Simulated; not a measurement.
# BeSe (F-43m): notebook

Aim: see how the results for BeSe move with the level of theory and the settings. Levels: LDA, PBE, PBEsol. Tasks: relaxation of cell and atoms.

All numbers are computed with an electronic-structure code; they aren't measurements. Logs are shortened: lines on timing, memory, paths and dates and some standing lists are left out, and cuts for length are marked.

**1. The crystal as given**

It takes space group F-43m (No. 216, cubic). Conventional cell: a = 5.070 Å, b = 5.070 Å, c = 5.070 Å, α = 90.00°, β = 90.00°, γ = 90.00°. Se (site symmetry -43m) is surrounded by 4 Be at 2.20 Å. Be (site symmetry -43m) has 4 Se at 2.20 Å as nearest neighbours.

**2. Relaxation of cell and atoms, LDA**

The input, input.yaml:

```yaml
crystal:
  lattice:
    - [0.0, 2.535, 2.535]
    - [2.535, 0.0, 2.535]
    - [2.535, 2.535, 0.0]
  atoms:
    - { symbol: Se, position: [0.75, 0.75, 0.75] }
    - { symbol: Be, position: [0.0, 0.0, 0.0] }
kpoints:
  mp_grid: { grid: [9, 9, 9] }
scf:
  occupations: { method: fermi_dirac, width: 0.05 }
hamiltonian:
  xc: lda
  pseudopotentials: { kind: all_electron, lapw: { basis_error: 0.001 } }
output:
  forces: true
  stress: true
relax:
  f_tol: 0.01
  max_steps: 60
  cell: {}
```

Potentials or basis: all-electron LAPW, scalar-relativistic.

Started as:

```console
$ dft run input.yaml --threads 1 --pin off --max-ram 3072MiB --backend cpu --events-out ev --progress --plain --runs-dir out
```

The log of the run:

```text
Warning: RAYON_NUM_THREADS=1 ignored (pool sized by the plan → 1); use --threads N
The last accepted step is kept in <dir> (removed where the run ends without a failure and the disk answers)
LAPW: plane waves up to 8.599 Å⁻¹, error target 1.0e-3 eV per atom; small_component_spin mean_spin; Be in spheres of 0.878 Å, 4 of its electrons in bands, Dirac shells []; Se in spheres of 1.251 Å, 24 of its electrons in bands, Dirac shells [] (how accurate: hamiltonian.pseudopotentials.lapw.basis_error, Limitations)
Engine: dft, x86_64-unknown-linux-gnu
Pseudopotentials: kind: all_electron
Pseudopotential: Se, LAPW, valence charge 24, lapw/all_electron/scalar/gaussian/Se, Koelling and Harmon's equation, gaussian nucleus
Pseudopotential: Be, LAPW, valence charge 4, lapw/all_electron/scalar/gaussian/Be, Koelling and Harmon's equation, gaussian nucleus
Functional definition: SPW92
  exchange = slater_x
  correlation = pw_c
Crystal: 2 atoms, lattice volume = 32.581 Å³
Basis set: ecut = 281.7373241477218 eV, 339 PW (Γ), exchange–correlation at level 2
Bands: 18, of which v1, the nominal top of the filled ones, is band 14 counted from 1 (13 counted from 0)
Symmetry: 24 space group operations
Space group: F-43m (ITA 216), of the structure as read, at distance tolerance 3.2e-5 Å
k-points: 35 of 729 (time reversal used)
Non-local potential: Se, projectors of the file, none
Non-local potential: Be, projectors of the file, none
Initial density: superposition of atomic densities (chi_scale 0.1, normalization cell, long waves kept (reshape's long-wave potential 0.00 eV rms))
Initial wavefunctions: plane waves of lowest kinetic energy (no species holds an atomic orbital)
Functional: x = slater, c = lda
iter 1 solved again at ethr=1.76e-3 eV; its pass at ethr=1.00e-1 eV (dr2=4.93e-1 eV) is discarded
SCF iter   1: F=—  HF=-66439.202621 eV  |F-HF|=—  |Δ(HF+E_count)|=         —  Δρ=3.54e-2  dr2=4.94e-1  ethr=1.76e-3  ⟨swp⟩=2.0  Hψ=4203  notcnv=0
preconditioner: auto → none  [insulator: Δε(μ)=2.775 eV  Ē_g=12.421 eV  σ=0.050 eV  W_gap=1.00  n_scr=14 (ndim 8)  ℏωp=18.4 eV  f_vac=0.000  D(μ)=0.00/eV (n_scr^D=0)  ε∞_Penn≈3.2]
SCF iter   2: F=—  HF=-66439.040964 eV  |F-HF|=—  |Δ(HF+E_count)|=   1.62e-1  Δρ=1.38e-2  dr2=7.01e-2  ethr=1.76e-3  ⟨swp⟩=2.6  Hψ=1913  notcnv=0
iter 3 solved again at ethr=9.72e-7 eV; its pass at ethr=2.50e-4 eV (dr2=2.72e-4 eV) is discarded
SCF iter   3: F=—  HF=-66439.019029 eV  |F-HF|=—  |Δ(HF+E_count)|=   2.19e-2  Δρ=1.01e-3  dr2=2.79e-4  ethr=9.72e-7  ⟨swp⟩=2.9  Hψ=3216  notcnv=0
SCF iter   4: F=—  HF=-66439.019038 eV  |F-HF|=—  |Δ(HF+E_count)|=   8.78e-6  Δρ=5.29e-5  dr2=5.46e-7  ethr=9.72e-7  ⟨swp⟩=2.0  Hψ=1747  notcnv=0
SCF iter   5: F=—  HF=-66439.019038 eV  |F-HF|=—  |Δ(HF+E_count)|=   1.71e-7  Δρ=7.47e-6  dr2=1.71e-8  ethr=1.95e-9  ⟨swp⟩=3.0  Hψ=1839  notcnv=0
SCF iter   6: F=-66439.019038 eV  HF=-66439.019038 eV  |F-HF|=1.16e-8  |Δ(HF+E_count)|=   9.88e-8  Δρ=3.64e-6  dr2=4.10e-9  ethr=6.12e-11  ⟨swp⟩=2.1  Hψ=1751  notcnv=0
SCF 1 converged in 6 iterations: F = -66439.019038 eV  dr2 = 4.10e-9
relax step   1: F+E_penalty+E_count = -66439.01903829 eV  Δ(F+E_penalty+E_count) = +0.000e0 eV  max|allowed force component| = 9.252e-17 eV/Å  Δτ_max = 0.0000 Å  P = +0.577 GPa  Ω = 32.581 Å³  (6 SCF iters, accepted)
Crystal: 2 atoms, lattice volume = 32.750 Å³
Basis set: ecut = 280.76555141189084 eV, 339 PW (Γ), exchange–correlation at level 2
Initial density: handed on by an earlier stage of this run
Initial wavefunctions: those handed on with the density
iter 1 solved again at ethr=1.63e-7 eV; its pass at ethr=1.00e-1 eV (dr2=4.55e-5 eV) is discarded
SCF iter   1: F=—  HF=-66439.019429 eV  |F-HF|=—  |Δ(HF+E_count)|=         —  Δρ=2.78e-4  dr2=4.42e-5  ethr=1.63e-7  ⟨swp⟩=4.1  Hψ=3099  notcnv=0
preconditioner: auto → none  [insulator: Δε(μ)=2.485 eV  Ē_g=12.303 eV  σ=0.050 eV  W_gap=1.00  n_scr=14 (ndim 8)  ℏωp=18.4 eV  f_vac=0.052  D(μ)=0.00/eV (n_scr^D=0)  ε∞_Penn≈3.2]
iter 2 solved again at ethr=9.21e-9 eV; its pass at ethr=1.58e-7 eV (dr2=2.58e-6 eV) is discarded
SCF iter   2: F=—  HF=-66439.019414 eV  |F-HF|=—  |Δ(HF+E_count)|=   1.49e-5  Δρ=6.63e-5  dr2=2.55e-6  ethr=9.21e-9  ⟨swp⟩=2.0  Hψ=3007  notcnv=0
SCF iter   3: F=—  HF=-66439.019414 eV  |F-HF|=—  |Δ(HF+E_count)|=   7.64e-7  Δρ=2.16e-5  dr2=2.17e-7  ethr=9.11e-9  ⟨swp⟩=2.1  Hψ=1751  notcnv=0
SCF iter   4: F=-66439.019414 eV  HF=-66439.019414 eV  |F-HF|=2.90e-9  |Δ(HF+E_count)|=   4.37e-8  Δρ=6.12e-6  dr2=8.70e-9  ethr=7.73e-10  ⟨swp⟩=2.1  Hψ=1749  notcnv=0
SCF 2 converged in 4 iterations: F = -66439.019414 eV  dr2 = 8.70e-9
relax step   2: F+E_penalty+E_count = -66439.01941354 eV  Δ(F+E_penalty+E_count) = -3.752e-4 eV  max|allowed force component| = 4.395e-17 eV/Å  Δτ_max = 0.0000 Å  P = +0.135 GPa  Ω = 32.750 Å³  (4 SCF iters, accepted)
Crystal: 2 atoms, lattice volume = 32.802 Å³
Basis set: ecut = 280.46880011453004 eV, 339 PW (Γ), exchange–correlation at level 2
iter 1 solved again at ethr=1.55e-8 eV; its pass at ethr=1.00e-1 eV (dr2=4.33e-6 eV) is discarded
SCF iter   1: F=—  HF=-66439.019437 eV  |F-HF|=—  |Δ(HF+E_count)|=         —  Δρ=8.51e-5  dr2=4.19e-6  ethr=1.55e-8  ⟨swp⟩=4.1  Hψ=3100  notcnv=0
preconditioner: auto → none  [insulator: Δε(μ)=2.487 eV  Ē_g=12.292 eV  σ=0.050 eV  W_gap=1.00  n_scr=14 (ndim 8)  ℏωp=18.3 eV  f_vac=0.052  D(μ)=0.00/eV (n_scr^D=0)  ε∞_Penn≈3.2]
iter 2 solved again at ethr=9.78e-10 eV; its pass at ethr=1.49e-8 eV (dr2=2.74e-7 eV) is discarded
SCF iter   2: F=—  HF=-66439.019436 eV  |F-HF|=—  |Δ(HF+E_count)|=   1.33e-6  Δρ=2.20e-5  dr2=2.71e-7  ethr=9.78e-10  ⟨swp⟩=2.0  Hψ=3007  notcnv=0
SCF iter   3: F=-66439.019436 eV  HF=-66439.019436 eV  |F-HF|=9.59e-9  |Δ(HF+E_count)|=   6.59e-8  Δρ=7.15e-6  dr2=2.14e-8  ethr=9.69e-10  ⟨swp⟩=2.0  Hψ=1750  notcnv=0
SCF 3 converged in 3 iterations: F = -66439.019436 eV  dr2 = 2.14e-8
relax step   3: F+E_penalty+E_count = -66439.01943564 eV  Δ(F+E_penalty+E_count) = -2.210e-5 eV  max|allowed force component| = 3.585e-17 eV/Å  Δτ_max = 0.0000 Å  P = +0.002 GPa  Ω = 32.802 Å³  (3 SCF iters, accepted)
iter 1 solved again at ethr=7.61e-11 eV; its pass at ethr=1.00e-1 eV (dr2=2.13e-8 eV) is discarded
SCF iter   1: F=—  HF=-66439.019436 eV  |F-HF|=—  |Δ(HF+E_count)|=         —  Δρ=7.14e-6  dr2=2.12e-8  ethr=7.61e-11  ⟨swp⟩=4.1  Hψ=3145  notcnv=0
SCF iter   2: F=-66439.019436 eV  HF=-66439.019436 eV  |F-HF|=1.46e-11  |Δ(HF+E_count)|=   2.46e-9  Δρ=3.31e-6  dr2=3.62e-9  ethr=7.58e-11  ⟨swp⟩=2.0  Hψ=1747  notcnv=0
SCF 4 converged in 2 iterations: F = -66439.019436 eV  dr2 = 3.62e-9
relax step   4: F+E_penalty+E_count = -66439.01943561 eV  Δ(F+E_penalty+E_count) = +2.928e-8 eV  max|allowed force component| = 5.089e-17 eV/Å  Δτ_max = 0.0000 Å  P = +0.002 GPa  Ω = 32.802 Å³  stress off target by 1.54e-3 GPa  SCF on the basis re-selected at this cell (its energy is not comparable with the rows above)  (2 SCF iters)
basis re-selected at this cell: Δ(F+E_penalty+E_count) = +2.928e-8 eV, ΔP = -0.000 GPa vs the last step (what re-selecting the basis moved, after the strain that the cell walked since its last selection, with what the two solves' SCF thresholds leave and, on support functions, any second-order correction that the steps lacked; it is no measure of the basis error at this ecutwfc). This SCF's stress stands 1.54e-3 GPa from its target on what of the cell is left free (relax.cell.stress_tol is 5.00e-2 GPa) and its largest allowed force component is 5.09e-17 eV/Å (relax.f_tol is 1.00e-2 eV/Å): within both
SCF converged after 2 iterations
Free energy (F): -66439.019436 eV
Harris-Foulkes:  -66439.019436 eV  (|F-HF|=1.46e-11)
Internal energy: -66439.019436 eV  (E = F + TS)
E sigma→0 (E₀):  -66439.019436 eV
Fermi energy:    9.011876 eV
--- Per-component energies (eV) ---
  E_band       = -1779.193372
  E_kinetic    = 67976.054009
  E_xc         = -2383.486264
  E_electrostatic = -132031.587180  (all electrons and nuclei)
  E_smearing   = -0.000000  (= −TS)
  E_closure    = 0.000000  (closes the sum)
  E_atoms      = -66428.987103  (free atoms, spherical and without spin; not in F)
  Σ components = -66439.019436   (vs F -66439.019436, Δ=0.00e0)
  Basis errors (estimates in eV, not in F): energy 4.8e-4 per atom: plane waves 4.4e-4 (2.6e-4 summed), levels above the bands 2.5e-35, relativity 3.2e-9, radial functions 4.4e-5, core shells 6.3e-11; eigenvalues (radial functions only) 1.1e-6; not estimated: angular momenta, meshes, grids; target (lapw.basis_error) 1.0e-3; muffin-tin radii Be 0.880 Å, Se 1.254 Å
--- Forces (eV/Å), atoms counted from 1 ---
  atom   1  Se    -0.00000000    -0.00000000    -0.00000000
  atom   2  Be     0.00000000     0.00000000     0.00000000
  max |Σ_I F_I| component: 2.37e-17 eV/Å
--- Stress (GPa, compression-positive) ---
        0.001537      -0.000000       0.000000
       -0.000000       0.001537       0.000000
        0.000000       0.000000       0.001537
  P = ⅓ Tr σ = 0.0015 GPa (0.015 kbar)
--- Relaxed structure (3 steps of the walk, 3 accepted, 1 SCFs on fresh bases) ---
  F+E_penalty+E_count = -66439.01943561 eV   max|allowed force component| = 5.089e-17 eV/Å   (the final SCF, on the basis selected at the relaxed cell)
  cell:  # Å, volume = 32.8022 Å³
    - [4.585834829606031e-34, 2.5407262707371725, 2.5407262707371725]
    - [2.5407262707371725, 2.1145793936516696e-33, 2.5407262707371725]
    - [2.5407262707371725, 2.5407262707371725, 8.152595252632941e-34]
  atoms:
    - { symbol: Se, position: [0.75, 0.75, 0.75] }
    - { symbol: Be, position: [3.5454331652099016e-34, -4.811659295642009e-34, -3.165565326080269e-34] }
```

It took 43 s on 1 thread of AMD EPYC (Zen 3), shared host; peak memory 0.29 GiB.

Results:

- Free energy: -66439.0194 eV
- Relaxed volume: 16.40 Å³/atom
- Relaxed cell: a = 3.593 Å, b = 3.593 Å, c = 3.593 Å, α = 60.00°, β = 60.00°, γ = 60.00°
- Space group after relaxing (to 0.05 Å): F-43m (No. 216)
- Energy gained by relaxing: 0.2 meV/atom
- Ionic steps: 4
- Pressure after relaxing: 0.0 GPa
- Band gap on the k mesh: 2.49 eV

The path:
| step | energy change (eV) | largest force (eV/Å) | volume (Å³) |
| --- | --- | --- | --- |
| 1 | 0.0000 | 0.0000 | 32.58 |
| 2 | -0.0004 | 0.0000 | 32.75 |
| 3 | -0.0004 | 0.0000 | 32.80 |
| 4 | -0.0004 | 0.0000 | 32.80 |

Final structure:
```xyz
2
Lattice="0.0000 2.5407 2.5407 2.5407 0.0000 2.5407 2.5407 2.5407 0.0000" Properties=species:S:1:pos:R:3 pbc="T T T"
Se    3.8111    3.8111    3.8111
Be    0.0000    0.0000    0.0000
```

Caveat: an odd mesh through Γ misses points on the zone boundary, where band edges often lie.

**3. Relaxation of cell and atoms, PBE**

input.yaml: that of step 2 with these lines changed.

```diff
@@ -13,3 +13,3 @@
 hamiltonian:
-  xc: lda
+  xc: pbe
   pseudopotentials: { kind: all_electron, lapw: { basis_error: 0.001 } }
```

Potentials or basis: all-electron LAPW, scalar-relativistic.

Started as:

```console
$ dft run input.yaml --threads 1 --pin off --max-ram 3072MiB --backend cpu --events-out ev --progress --plain --runs-dir out
```

The log of the run:

```text
Warning: RAYON_NUM_THREADS=1 ignored (pool sized by the plan → 1); use --threads N
[... 1 set-up line as earlier in the session ...]
LAPW: plane waves up to 8.585 Å⁻¹, error target 1.0e-3 eV per atom; small_component_spin mean_spin; Be in spheres of 0.877 Å, 4 of its electrons in bands, Dirac shells []; Se in spheres of 1.252 Å, 24 of its electrons in bands, Dirac shells [] (how accurate: hamiltonian.pseudopotentials.lapw.basis_error, Limitations)
[... 4 set-up lines as earlier in the session ...]
Functional definition: PBE
  parameter kappa = 0.804
  parameter beta = 0.06672455060314922
  exchange = pbe_x(kappa = kappa, mu = beta*pi^2/3)
  correlation = pbe_c(beta = beta)
Crystal: 2 atoms, lattice volume = 32.581 Å³
Basis set: ecut = 280.79947125900196 eV, 331 PW (Γ), exchange–correlation at level 2
Bands: 18, of which v1, the nominal top of the filled ones, is band 14 counted from 1 (13 counted from 0)
[... 2 set-up lines as earlier in the session ...]
k-points: 35 of 729 (time reversal used)
[... 4 set-up lines as earlier in the session ...]
[... 54 lines left out ...]
basis re-selected at this cell: Δ(F+E_penalty+E_count) = +1.185e-6 eV, ΔP = -0.000 GPa vs the last step (what re-selecting the basis moved, after the strain that the cell walked since its last selection, with what the two solves' SCF thresholds leave and, on support functions, any second-order correction that the steps lacked; it is no measure of the basis error at this ecutwfc). This SCF's stress stands 2.80e-3 GPa from its target on what of the cell is left free (relax.cell.stress_tol is 5.00e-2 GPa) and its largest allowed force component is 4.28e-17 eV/Å (relax.f_tol is 1.00e-2 eV/Å): within both
SCF converged after 2 iterations
Free energy (F): -66529.172484 eV
Harris-Foulkes:  -66529.172484 eV  (|F-HF|=8.57e-9)
Internal energy: -66529.172484 eV  (E = F + TS)
E sigma→0 (E₀):  -66529.172484 eV
Fermi energy:    8.613482 eV
--- Per-component energies (eV) ---
  E_band       = -1797.402411
  E_kinetic    = 68093.484738
  E_xc         = -2475.053739
  E_electrostatic = -132147.603482  (all electrons and nuclei)
  E_smearing   = -0.000000  (= −TS)
  E_closure    = 0.000000  (closes the sum)
  E_atoms      = -66520.352722  (free atoms, spherical and without spin; not in F)
  Σ components = -66529.172484   (vs F -66529.172484, Δ=0.00e0)
  Basis errors (estimates in eV, not in F): energy 4.5e-4 per atom: plane waves 4.1e-4 (2.4e-4 summed), levels above the bands 8.2e-35, relativity 4.3e-8, radial functions 4.3e-5, core shells 5.2e-11; eigenvalues (radial functions only) 1.0e-6; not estimated: angular momenta, meshes, grids; target (lapw.basis_error) 1.0e-3; muffin-tin radii Be 0.896 Å, Se 1.279 Å
--- Forces (eV/Å), atoms counted from 1 ---
  atom   1  Se     0.00000000    -0.00000000    -0.00000000
  atom   2  Be    -0.00000000     0.00000000     0.00000000
  max |Σ_I F_I| component: 1.85e-17 eV/Å
--- Stress (GPa, compression-positive) ---
        0.002795       0.000000      -0.000000
        0.000000       0.002795       0.000000
       -0.000000       0.000000       0.002795
  P = ⅓ Tr σ = 0.0028 GPa (0.028 kbar)
--- Relaxed structure (4 steps of the walk, 4 accepted, 1 SCFs on fresh bases) ---
  F+E_penalty+E_count = -66529.17248427 eV   max|allowed force component| = 4.279e-17 eV/Å   (the final SCF, on the basis selected at the relaxed cell)
  cell:  # Å, volume = 34.7002 Å³
    - [7.184474566382782e-33, 2.5888116506192747, 2.5888116506192747]
    - [2.5888116506192747, 3.3119918213821325e-33, 2.5888116506192747]
    - [2.5888116506192747, 2.5888116506192747, -1.0700281269080745e-33]
  atoms:
    - { symbol: Se, position: [0.7500000000000001, 0.7500000000000001, 0.7500000000000001] }
    - { symbol: Be, position: [6.299474998899737e-34, -5.761328893466091e-34, -8.167158541287095e-34] }
```

It took 54 s on 1 thread of AMD EPYC (Zen 3), shared host; peak memory 0.28 GiB.

What came out:

- Free energy: -66529.1725 eV
- Relaxed volume: 17.35 Å³/atom
- Relaxed cell: a = 3.661 Å, b = 3.661 Å, c = 3.661 Å, α = 60.00°, β = 60.00°, γ = 60.00°
- Space group after relaxing (to 0.05 Å): F-43m (No. 216)
- Energy gained by relaxing: 16.8 meV/atom
- Ionic steps: 5
- Pressure after relaxing: 0.0 GPa
- Band gap on the k mesh: 2.75 eV

Step by step:
```
step  energy change (eV)  largest force (eV/Å)  volume (Å³)
   1              0.0000                0.0000        32.58
   2             -0.0317                0.0000        34.17
   3             -0.0336                0.0000        34.66
   4             -0.0336                0.0000        34.70
   5             -0.0336                0.0000        34.70
```

Final structure:
```yaml
crystal:
  lattice:
    - [0.00000, 2.58881, 2.58881]
    - [2.58881, 0.00000, 2.58881]
    - [2.58881, 2.58881, 0.00000]
  atoms:
    - { symbol: Se, position: [0.75000, 0.75000, 0.75000] }
    - { symbol: Be, position: [0.00000, 0.00000, 0.00000] }
```

Caveat: an odd mesh through Γ misses points on the zone boundary, where band edges often lie.

**4. Relaxation of cell and atoms, PBEsol**

input.yaml: that of step 3 with these lines changed.

```diff
@@ -13,3 +13,3 @@
 hamiltonian:
-  xc: pbe
+  xc: pbesol
   pseudopotentials: { kind: all_electron, lapw: { basis_error: 0.001 } }
```

Started as:

```console
$ dft run input.yaml --threads 1 --pin off --max-ram 3072MiB --backend cpu --events-out ev --progress --plain --runs-dir out
```

It took 49 s on 1 thread of AMD EPYC (Zen 3), shared host; peak memory 0.28 GiB.

Results (log left out):

- Free energy: -66481.9193 eV
- Relaxed volume: 16.86 Å³/atom
- Relaxed cell: a = 3.626 Å, b = 3.626 Å, c = 3.626 Å, α = 60.00°, β = 60.00°, γ = 60.00°
- Space group after relaxing (to 0.05 Å): F-43m (No. 216)
- Energy gained by relaxing: 5.1 meV/atom
- Ionic steps: 4
- Pressure after relaxing: 0.0 GPa
- Band gap on the k mesh: 2.55 eV

Step by step:
| step | energy change (eV) | largest force (eV/Å) | volume (Å³) |
| --- | --- | --- | --- |
| 1 | 0.0000 | 0.0000 | 32.58 |
| 2 | -0.0096 | 0.0000 | 33.45 |
| 3 | -0.0102 | 0.0000 | 33.71 |
| 4 | -0.0102 | 0.0000 | 33.71 |

Final structure:
```xyz
2
Lattice="0.0000 2.5640 2.5640 2.5640 0.0000 2.5640 2.5640 2.5640 0.0000" Properties=species:S:1:pos:R:3 pbc="T T T"
Se    3.8459    3.8459    3.8459
Be    0.0000    0.0000    0.0000
```

Caveat: an odd mesh through Γ misses points on the zone boundary, where band edges often lie.

**5. Overview**

```tsv
level	gap on the mesh (eV)	pressure (GPa)	relaxed volume (Å³/atom)
LDA	2.49	0.0	16.40
PBE	2.75	0.0	17.35
PBEsol	2.55	0.0	16.86
```

Alike in all rows: task relaxation of cell and atoms; potentials or basis all-electron LAPW, scalar-relativistic; no spin polarisation; cell relaxed; k mesh 9 × 9 × 9; smearing fermi-dirac 0.05 eV; basis error allowed 0.001 eV/atom.

Caveats: an odd mesh through Γ misses points on the zone boundary, where band edges often lie.

Compare energies only between runs with the same functional and basis.
